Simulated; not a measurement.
# ZrO2 (Fm-3m): a series of runs

Runs on ZrO2. Level: PBE. Tasks: Born charges and dielectric tensor, phonons.

All numbers are computed with an electronic-structure code; they aren't measurements. Logs are shortened: lines on timing, memory, paths and dates and some standing lists are left out, and cuts for length are marked.

### 1 Starting point

The structure is cubic, space group Fm-3m (No. 225). The conventional cell has a = 5.090 Å, b = 5.090 Å, c = 5.090 Å, α = 90.00°, β = 90.00°, γ = 90.00°. Zr (site symmetry m-3m) has 8 O at 2.20 Å as nearest neighbours. O (site symmetry -43m) is surrounded by 4 Zr at 2.20 Å.

Measurements of this composition are mostly on another form, of space group No. 14.

### 2 Born charges and dielectric tensor, PBE

The input, input.yaml:

```yaml
crystal:
  lattice:
    - [0.0, 2.5450727058, 2.5450727058]
    - [2.5450727058, 0.0, 2.5450727058]
    - [2.5450727058, 2.5450727058, 0.0]
  atoms:
    - { symbol: Zr, position: [0.0, 0.0, 0.0] }
    - { symbol: O, position: [0.75, 0.75, 0.75] }
    - { symbol: O, position: [0.25, 0.25, 0.25] }
hamiltonian:
  xc: pbe
  pseudopotentials: { kind: paw }
kpoints:
  mp_grid: { grid: [8, 8, 8] }
scf:
  occupations: { method: fixed }
output:
  eigenvalues: true
dielectric:
  method: response
```

Potentials or basis: built-in PAW.

Command:

```console
$ dft run input.yaml --threads 2 --pin off --max-ram 5632MiB --backend cpu --events-out ev --progress --plain --runs-dir out
```

Log:

```text
Warning: RAYON_NUM_THREADS=2 ignored (pool sized by the plan → 2); use --threads N
Engine: dft, x86_64-unknown-linux-gnu
Pseudopotentials: kind: paw
Pseudopotential: Zr, paw, valence charge 12, recommended cutoff 420 eV (normal), Zr.paw
Pseudopotential: O, paw, valence charge 6, recommended cutoff 420 eV (normal), O.paw
Functional definition: PBE
  parameter kappa = 0.804
  parameter beta = 0.06672455060314922
  exchange = pbe_x(kappa = kappa, mu = beta*pi^2/3)
  correlation = pbe_c(beta = beta)
Crystal: 3 atoms, lattice volume = 32.971 Å³
Basis set: ecut = 420 eV, 645 PW (Γ), exchange–correlation on 50×50×50 points (8 copies of the dense FFT grid, shifted against one another)
Bands: 16, of which v1, the nominal top of the filled ones, is band 12 counted from 1 (11 counted from 0)
Symmetry: 48 space group operations
k-points: 59 of 512 (irreducible under 8 space group operations, time reversal used)
Non-local potential: Zr, projectors of the file, l = 0: 3, l = 1: 2, l = 2: 2, l = 3: 2
Non-local potential: O, projectors of the file, l = 0: 2, l = 1: 2, l = 2: 1
PAW form: soft (Blöchl's): semilocal exchange-correlation on the pseudo side does not see the compensation charge
PAW one-centre angular grid: Zr, 590 points (default); XC on 64 Gauss nodes
PAW one-centre angular grid: O, 110 points (default); XC on 64 Gauss nodes
Initial density: superposition of atomic densities (neutral atoms: chi_scale 0, normalization atom), corrected by the library's trained network
Initial wavefunctions: pseudopotential atomic-orbital guess
Functional: x = pbe(κ = 0.804, μ = 0.2195149727645171), c = pbe(β = 0.06672455060314922)
SCF iter   1: F=—  HF=-5323.815245 eV  |F-HF|=—  |Δ(HF+E_count)|=         —  Δρ=2.19e-3  dr2=1.05e-3  ethr=1.77e-3  ⟨swp⟩=4.0  Hψ=4137  notcnv=0  defer=118
preconditioner: auto → none  [insulator: Δε(μ)=3.392 eV  Ē_g=17.266 eV  n_scr=14 (ndim 8)  ℏωp=30.3 eV  f_vac=0.022  ε∞_Penn≈4.1]
SCF iter   2: F=—  HF=-5323.814678 eV  |F-HF|=—  |Δ(HF+E_count)|=   5.66e-4  Δρ=1.47e-3  dr2=5.53e-4  ethr=4.38e-6  ⟨swp⟩=2.0  Hψ=2240  notcnv=0  defer=118
SCF iter   3: F=—  HF=-5323.814572 eV  |F-HF|=—  |Δ(HF+E_count)|=   1.06e-4  Δρ=5.76e-4  dr2=1.82e-5  ethr=2.30e-6  ⟨swp⟩=2.0  Hψ=1419  notcnv=0  defer=118
SCF iter   4: F=—  HF=-5323.814624 eV  |F-HF|=—  |Δ(HF+E_count)|=   5.16e-5  Δρ=1.52e-4  dr2=1.38e-6  ethr=7.56e-8  ⟨swp⟩=2.0  Hψ=1597  notcnv=0  defer=39
SCF iter   5: F=—  HF=-5323.814630 eV  |F-HF|=—  |Δ(HF+E_count)|=   5.95e-6  Δρ=1.27e-5  dr2=1.20e-8  ethr=5.76e-9  ⟨swp⟩=2.0  Hψ=1652  notcnv=0  defer=4
SCF iter   6: F=—  HF=-5323.814630 eV  |F-HF|=—  |Δ(HF+E_count)|=   4.34e-8  Δρ=1.93e-6  dr2=7.02e-10  ethr=5.00e-11  ⟨swp⟩=2.0  Hψ=1594  notcnv=0  defer=6
SCF iter   7: F=-5323.814630 eV  HF=-5323.814630 eV  |F-HF|=8.19e-12  |Δ(HF+E_count)|=  5.18e-11  Δρ=5.18e-7  dr2=3.98e-11  ethr=1.00e-12  ⟨swp⟩=4.7  Hψ=3071  notcnv=0
SCF 1 converged in 7 iterations: F = -5323.814630 eV  dr2 = 3.98e-11
DFPT response loops at Γ: preconditioner auto → none (the input reference at scf.mixing.eps_inf says where Resta's filter doesn't serve); β = 0.50; Broyden in place of MSR1
SCF converged after 7 iterations
Free energy (F): -5323.814630 eV
Harris-Foulkes:  -5323.814630 eV  (|F-HF|=8.19e-12)
Internal energy: -5323.814630 eV  (E = F + TS)
E sigma→0 (E₀):  -5323.814630 eV
Fermi energy:    12.150937 eV
--- Per-component energies (eV) ---
  E_band       = -60.862727
  E_kinetic    = 687.984895
  E_local      = -1140.084495  (includes V_loc(G=0)·N_el)
  E_nonlocal   = 171.151086
  E_hartree    = 376.553164
  E_xc         = -312.129271
  E_vxc        = -383.070589  (∫ρ·V_xc dr)
  E_paw        = -3268.848723  (= ΣΔE_a)
  E_vpaw       = -149.954826  (= ΣTr[D̂ρ^β])
  E_aug_tail   = 0.005026  (compensation charges beyond the density's cutoff)
  E_ewald      = -1838.446312
  E_smearing   = -0.000000  (= −TS)
  E_closure    = -0.000000  (closes the sum)
  Σ components = -5323.814630   (vs F -5323.814630, Δ=0.00e0)
--- Band table (eV; the first three rows and the last of 59) ---
  k-point 0: bands = ["-35.9304", "-13.7498", "-13.7498", "-13.7498", "-6.0464", "-3.4860", "6.9206", "6.9206", "6.9206", "11.6181", "11.6181", "11.6181", "15.5105", "15.5105", "18.7310", "21.5136"]
  k-point 1: bands = ["-35.9236", "-13.8614", "-13.7602", "-13.7602", "-5.8292", "-3.6419", "7.0709", "7.0709", "7.3387", "11.2512", "11.3404", "11.3404", "15.7947", "15.7947", "19.1987", "21.0000"]
  k-point 2: bands = ["-35.9070", "-14.1128", "-13.7851", "-13.7851", "-5.3622", "-3.9210", "7.4402", "7.4402", "8.3256", "10.5187", "10.8522", "10.8522", "16.2032", "16.2032", "18.9752", "20.8623"]
  k-point 58: bands = ["-35.8679", "-14.2184", "-14.2184", "-13.9282", "-4.2962", "-4.2962", "7.4120", "7.4956", "9.7745", "9.7745", "10.7737", "11.9494", "16.5952", "16.7328", "18.4387", "18.4387"]
--- Dielectric response (ions clamped): 1 representative field direction + reference, on 59 of 512 k-points (Σ response iterations 7) ---
  k mesh reduced under 8 symmetry operations, with k and −k counted as one. Each operation leaves every solved perturbation unchanged. A smaller set is not considered because the run solves the response to a homogeneous field
  ε∞ (high-frequency dielectric tensor):
        5.792772    -0.000000     0.000000
        0.000000     5.792772     0.000000
       -0.000000    -0.000000     5.792772
  Born effective charges Z* (e; rows j = field, columns β = displacement):
    site 0:
         5.74896   -0.00000   -0.00000
        -0.00000    5.74896    0.00000
         0.00000    0.00000    5.74896
    site 1:
        -2.87448    0.00000    0.00000
         0.00000   -2.87448   -0.00000
         0.00000   -0.00000   -2.87448
    site 2:
        -2.87448    0.00000    0.00000
         0.00000   -2.87448   -0.00000
         0.00000   -0.00000   -2.87448
  Z* charge neutrality: 1.720e-5 e pre-enforcement
  k-mesh period / interband length: 28.8 Å / 1.34 Å = 21.53 at k = (0.0000, 0.0000, 0.0000), direct gap 3.892 eV — 14 or more, which is no proof of convergence
```

Wall time 7.6 s (2 threads of AMD EPYC 7R43 (Zen 3), shared host); peak memory 0.43 GiB.

Results:

```yaml
Free_energy: -5323.8146 eV
Band_gap_on_the_k_mesh: 3.36 eV, indirect (least direct gap 3.80 eV)
Electronic_dielectric_tensor_diagonal: 5.79
Born_charges_mean_of_the_diagonal: Zr +5.75; O -2.87 e
```

Electronic dielectric tensor:
```
5.79 0.00 0.00
0.00 5.79 0.00
0.00 0.00 5.79
```

Born effective charge tensors (e):
atom 1, Zr
```
5.75 0.00 0.00
0.00 5.75 0.00
0.00 0.00 5.75
```
atom 2, O
```
-2.87  0.00  0.00
 0.00 -2.87  0.00
 0.00  0.00 -2.87
```
atom 3, O
```
-2.87  0.00  0.00
 0.00 -2.87  0.00
 0.00  0.00 -2.87
```

A k mesh can miss the band edges.

### 3 Phonons, PBE

input.yaml: that of step 2 with these lines changed.

```diff
@@ -16,5 +16,5 @@
   occupations: { method: fixed }
-output:
-  eigenvalues: true
-dielectric:
-  method: response
+phonons:
+  method: dfpt
+  dielectric: true
+  rigid_motions: translations
```

Potentials or basis: built-in PAW.

Command:

```console
$ dft run input.yaml --threads 2 --pin off --max-ram 5632MiB --backend cpu --events-out ev --progress --plain --runs-dir out
```

Log:

```text
Warning: RAYON_NUM_THREADS=2 ignored (pool sized by the plan → 2); use --threads N
[... 9 set-up lines as earlier in the session ...]
Crystal: 3 atoms, lattice volume = 32.971 Å³
Basis set: ecut = 420 eV, 645 PW (Γ), exchange–correlation on 50×50×50 points (8 copies of the dense FFT grid, shifted against one another)
Bands: 16, of which v1, the nominal top of the filled ones, is band 12 counted from 1 (11 counted from 0)
[... 1 set-up line as earlier in the session ...]
k-points: 95 of 512 (irreducible under 4 space group operations, time reversal used)
[... 8 set-up lines as earlier in the session ...]
SCF iter   1: F=—  HF=-5323.815202 eV  |F-HF|=—  |Δ(HF+E_count)|=         —  Δρ=2.18e-3  dr2=1.04e-3  ethr=1.77e-3  ⟨swp⟩=4.0  Hψ=6688  notcnv=0  defer=190
preconditioner: auto → none  [insulator: Δε(μ)=3.392 eV  Ē_g=17.266 eV  n_scr=14 (ndim 8)  ℏωp=30.3 eV  f_vac=0.022  ε∞_Penn≈4.1]
SCF iter   2: F=—  HF=-5323.814674 eV  |F-HF|=—  |Δ(HF+E_count)|=   5.28e-4  Δρ=1.46e-3  dr2=5.39e-4  ethr=4.32e-6  ⟨swp⟩=2.0  Hψ=3608  notcnv=0  defer=190
SCF iter   3: F=—  HF=-5323.814572 eV  |F-HF|=—  |Δ(HF+E_count)|=   1.03e-4  Δρ=5.77e-4  dr2=1.84e-5  ethr=2.25e-6  ⟨swp⟩=2.0  Hψ=2280  notcnv=0  defer=190
SCF iter   4: F=—  HF=-5323.814623 eV  |F-HF|=—  |Δ(HF+E_count)|=   5.15e-5  Δρ=1.48e-4  dr2=1.33e-6  ethr=7.68e-8  ⟨swp⟩=2.0  Hψ=2590  notcnv=0  defer=71
SCF iter   5: F=—  HF=-5323.814630 eV  |F-HF|=—  |Δ(HF+E_count)|=   6.58e-6  Δρ=1.23e-5  dr2=1.08e-8  ethr=5.54e-9  ⟨swp⟩=2.0  Hψ=2658  notcnv=0  defer=4
SCF iter   6: F=—  HF=-5323.814630 eV  |F-HF|=—  |Δ(HF+E_count)|=   4.43e-8  Δρ=1.73e-6  dr2=6.20e-10  ethr=4.50e-11  ⟨swp⟩=2.0  Hψ=2531  notcnv=0  defer=8
SCF iter   7: F=-5323.814630 eV  HF=-5323.814630 eV  |F-HF|=9.09e-13  |Δ(HF+E_count)|=  1.64e-11  Δρ=4.02e-7  dr2=2.46e-11  ethr=1.00e-12  ⟨swp⟩=7.8  Hψ=8394  notcnv=0
SCF 1 converged in 7 iterations: F = -5323.814630 eV  dr2 = 2.46e-11
DFPT response loops at Γ: preconditioner auto → none (the input reference at scf.mixing.eps_inf says where Resta's filter doesn't serve); β = 0.50; Broyden in place of MSR1
SCF converged after 7 iterations
Free energy (F): -5323.814630 eV
Harris-Foulkes:  -5323.814630 eV  (|F-HF|=9.09e-13)
Internal energy: -5323.814630 eV  (E = F + TS)
E sigma→0 (E₀):  -5323.814630 eV
Fermi energy:    12.150937 eV
--- Per-component energies (eV) ---
  E_band       = -60.862706
  E_kinetic    = 687.984880
  E_local      = -1140.084457  (includes V_loc(G=0)·N_el)
  E_nonlocal   = 171.151076
  E_hartree    = 376.553144
  E_xc         = -312.129269
  E_vxc        = -383.070586  (∫ρ·V_xc dr)
  E_paw        = -3268.848717  (= ΣΔE_a)
  E_vpaw       = -149.954820  (= ΣTr[D̂ρ^β])
  E_aug_tail   = 0.005026  (compensation charges beyond the density's cutoff)
  E_ewald      = -1838.446312
  E_smearing   = -0.000000  (= −TS)
  E_closure    = -0.000000  (closes the sum)
  Σ components = -5323.814630   (vs F -5323.814630, Δ=0.00e0)
--- Band table (eV; the first three rows and the last of 95) ---
  k-point 0: bands = ["-35.9304", "-13.7498", "-13.7498", "-13.7498", "-6.0464", "-3.4860", "6.9206", "6.9206", "6.9206", "11.6181", "11.6181", "11.6181", "15.5105", "15.5105", "18.7310", "21.5136"]
  k-point 1: bands = ["-35.9236", "-13.8614", "-13.7602", "-13.7602", "-5.8292", "-3.6419", "7.0709", "7.0709", "7.3387", "11.2512", "11.3404", "11.3404", "15.7947", "15.7947", "19.1987", "21.0000"]
  k-point 2: bands = ["-35.9070", "-14.1128", "-13.7851", "-13.7851", "-5.3622", "-3.9210", "7.4402", "7.4402", "8.3256", "10.5187", "10.8522", "10.8522", "16.2032", "16.2032", "18.9752", "20.8623"]
  k-point 94: bands = ["-35.8679", "-14.2184", "-14.2184", "-13.9282", "-4.2962", "-4.2962", "7.4120", "7.4956", "9.7745", "9.7745", "10.7737", "11.9494", "16.5952", "16.7328", "18.4387", "18.4387"]
--- Phonons (Γ-DFPT): 2 representative perturbations + reference, on 95 of 512 k-points (Σ response iterations 6) ---
  k mesh reduced under 4 symmetry operations, with k and −k counted as one. Each operation leaves every solved perturbation unchanged. A smaller set is not considered because the run solves the response to a homogeneous field
  ASR residual: 2.225e-4 → 0.000e0 eV/Å²; symmetrization residual: 4.272e-7 eV/Å²
  ASR residual per site (eV/Å²): 1.96e-4 2.23e-4 2.23e-4
  Γ frequencies (cm⁻¹): 0.00 0.00 0.00 236.98 236.98 236.98 561.29 561.29 561.29
  ε∞ (high-frequency dielectric tensor):
        5.792772    -0.000000     0.000000
        0.000000     5.792772     0.000000
        0.000000    -0.000000     5.792772
  ε⁰ (static dielectric tensor: ions relaxed, cell fixed):
       42.868379    -0.000000    -0.000000
       -0.000000    42.868379    -0.000000
       -0.000000    -0.000000    42.868379
  ε⁰ − ε∞ (ionic part):
       37.075607    -0.000000    -0.000000
       -0.000000    37.075607    -0.000000
       -0.000000    -0.000000    37.075607
  softest optical mode at Γ: 236.98 cm⁻¹; the repairs (sum rule, projections) moved no ω² at Γ by more than (1.96 cm⁻¹)²
  Born effective charges Z* (e; rows j = field, columns β = displacement):
    site 0:
         5.74896    0.00000    0.00000
        -0.00000    5.74896    0.00000
         0.00000    0.00000    5.74896
    site 1:
        -2.87448   -0.00000    0.00000
        -0.00000   -2.87448   -0.00000
        -0.00000   -0.00000   -2.87448
    site 2:
        -2.87448    0.00000   -0.00000
         0.00000   -2.87448   -0.00000
        -0.00000   -0.00000   -2.87448
  Z* charge neutrality: 1.749e-5 e pre-enforcement
  k-mesh period / interband length: 28.8 Å / 1.34 Å = 21.53 at k = (0.0000, 0.0000, 0.0000), direct gap 3.892 eV — 14 or more, which is no proof of convergence
  optical modes at Γ without the LO–TO term, one row a degenerate level:
      ω (cm⁻¹)  modes    IR ((D/Å)²/amu)
        236.98      3            96.5652
        561.29      3             0.0000
  optical modes at Γ + LO–TO along q̂ = [1.0000, 0.0000, 0.0000]:
      ω (cm⁻¹)  modes    IR ((D/Å)²/amu)
        236.98      2            64.3768
        561.29      3             0.0000
        644.68      1            32.1884
  optical modes at Γ + LO–TO along q̂ = [0.0000, 1.0000, 0.0000]:
      ω (cm⁻¹)  modes    IR ((D/Å)²/amu)
        236.98      2            64.3768
        561.29      3             0.0000
        644.68      1            32.1884
  optical modes at Γ + LO–TO along q̂ = [0.0000, 0.0000, 1.0000]:
      ω (cm⁻¹)  modes    IR ((D/Å)²/amu)
        236.98      2            64.3768
        561.29      3             0.0000
        644.68      1            32.1884
```

optical_modes.tsv:

```text
# format = dft-optical-modes/1
# cell_volume_ang3 = 3.2970882834425495e1
[... 13 lines left out ...]
0e0	0e0	1e0	2.369846046571204e2	2	6.43768154043068e1	1.3952026747867838e0	1.1278593540138183e-17	-1.6122452131571852e-32	1.395202674786785e0	-1.0807256957931574e-17	8.371314438069675e-35
0e0	0e0	1e0	5.612860211851867e2	3	4.594101916007739e-30	7.007545769074443e-33	-5.016716973555709e-34	1.053508985008948e-32	1.24755357973758e-33	-1.497064295685096e-32	1.9087569769984975e-31
0e0	0e0	1e0	6.446818637685049e2	1	3.218840770215339e1	3.446072046866323e-36	2.399275658416451e-34	-2.1927081286153572e-18	1.6704594700230876e-32	-1.5266399446821528e-16	1.3952026747867843e0
```

second_order_force_constants.tsv:

```text
# format = dft-second-order-force-constants/2
# a1_ang = 0e0 2.5450727058e0 2.5450727058e0
[... 80 lines left out ...]
2	0	0	0	0	0	-2.4461964820204543e0	-5.75211076723655e-32	1.013467135179772e-31	-9.039031205657421e-32	-2.4461964820204543e0	-7.327093477313217e-31	4.574297610135728e-31	-8.450124627107019e-31	-2.4461964820204543e0
2	1	0	0	0	1	-8.04458414401044e0	5.135813185032639e-32	1.7804152374779778e-31	8.422733623453506e-32	-8.04458414401044e0	-4.3825605845611754e-32	-1.7804152374779778e-31	6.847750913376838e-32	-8.04458414401044e0
2	2	0	0	0	2	1.0490780626030894e1	6.162975822039111e-33	-2.79388237265775e-31	6.162975822039155e-33	1.0490780626030894e1	7.765349535769335e-31	-2.79388237265775e-31	7.765349535769335e-31	1.0490780626030894e1
```

It took 14 s on 2 threads of AMD EPYC 7R43 (Zen 3), shared host; peak memory 0.55 GiB.

Results:

```
Free energy                                             : -5323.8146 eV
Band gap on the k mesh                                  : 3.36 eV, indirect (least direct gap 3.80 eV)
Electronic dielectric tensor (diagonal)                 : 5.79
Born charges (mean of the diagonal)                     : Zr +5.75; O -2.87 e
Highest phonon frequency at Γ, LO-TO splitting left out : 561 cm⁻¹
Static dielectric tensor (diagonal)                     : 42.87
```

Levels at points of the mesh, in eV from the valence-band top:
| k point | band 10 | band 11 | band 12 | band 13 | band 14 | band 15 |
| --- | --- | --- | --- | --- | --- | --- |
| (0.00, 0.00, 0.00) | -0.53 | -0.53 | -0.53 | 3.36 | 3.36 | 6.58 |
| (0.00, 0.00, -0.50) | -2.47 | -1.64 | -1.64 | 4.00 | 4.00 | 6.08 |
| (0.00, -0.50, -0.50) | -1.51 | -1.51 | 0.00 | 3.80 | 4.73 | 5.83 |
| (-0.50, 0.00, 0.00) | -2.47 | -1.64 | -1.64 | 4.00 | 4.00 | 6.08 |
| (-0.50, 0.00, -0.50) | -1.51 | -1.51 | 0.00 | 3.80 | 4.73 | 5.83 |

Phonon frequencies in cm⁻¹ (negative: imaginary):
```
              q point                    frequencies
(0.000, 0.000, 0.000)  0 0 0 237 237 237 561 561 561
```

Electronic dielectric tensor:
```
5.79 0.00 0.00
0.00 5.79 0.00
0.00 0.00 5.79
```

Born effective charge tensors (e):
atom 1, Zr
```
5.75 0.00 0.00
0.00 5.75 0.00
0.00 0.00 5.75
```
atom 2, O
```
-2.87  0.00  0.00
 0.00 -2.87  0.00
 0.00  0.00 -2.87
```
atom 3, O
```
-2.87  0.00  0.00
 0.00 -2.87  0.00
 0.00  0.00 -2.87
```

Static dielectric tensor, electrons and zone-centre modes:
```
42.87  0.00  0.00
 0.00 42.87  0.00
 0.00  0.00 42.87
```
